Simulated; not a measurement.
How much do the gradients of La5Ge3 depend on the method?

Cell: a Materials Project structure (computed, not necessarily an observed phase).

Space group P6_3/mcm (No. 193); a = 9.0163, c = 6.9633 Å, γ = 120.00°.

```csv
site,Wyckoff,site symmetry,x,y,z
La1,4d,3.2,0.6667,0.3333,0.0000
La5,6g,m2m,0.7506,0.7506,0.7500
Ge,6g,m2m,0.3918,0.3918,0.7500
```

One atom of each set is listed.

First run. All values are calculated (DFT, PBE, plane waves and PAW, scalar-relativistic, 420 eV cutoff, Γ-centred 4×4×5 k-points, Fermi–Dirac smearing 0.05 eV), not measured.

```csv
site,V_zz (10²¹ V/m²),η
La1,2.73,0.00
La5,-11.77,0.15
Ge,7.73,0.22
```

Second run. The same atoms and settings, except that the functional is r2SCAN, the cutoff is 500 eV and the mesh is 5×5×5.

Q: What does the second run give?

A: 

```
site    V_zz     η  change of V_zz
 La1    3.05  0.00           +0.32
 La5  -11.40  0.01           +0.37
  Ge    7.43  0.21           -0.30
```

The largest change of V_zz is on La5, from -11.77 to -11.40. In per cent, |V_zz| changes by -3 to +12 on La, -4 on Ge (all sites that start above 2).

Without spin–orbit coupling (the program notes it for La) the gradients can shift by some per cent, and by up to a factor of two, as the program warns.

Time and hardware: of two timed runs behind this (inputs of 16 atoms), the shorter took 3.6 min of wall time and the longer 8.3 min, on one thread of Arm Neoverse N1. Launch command: `dft run input.yaml --threads 1 --pin off --max-ram 3072MiB --backend cpu --events-out ev --progress --plain --runs-dir out`. The hosts were shared with other jobs. The program was a development build.
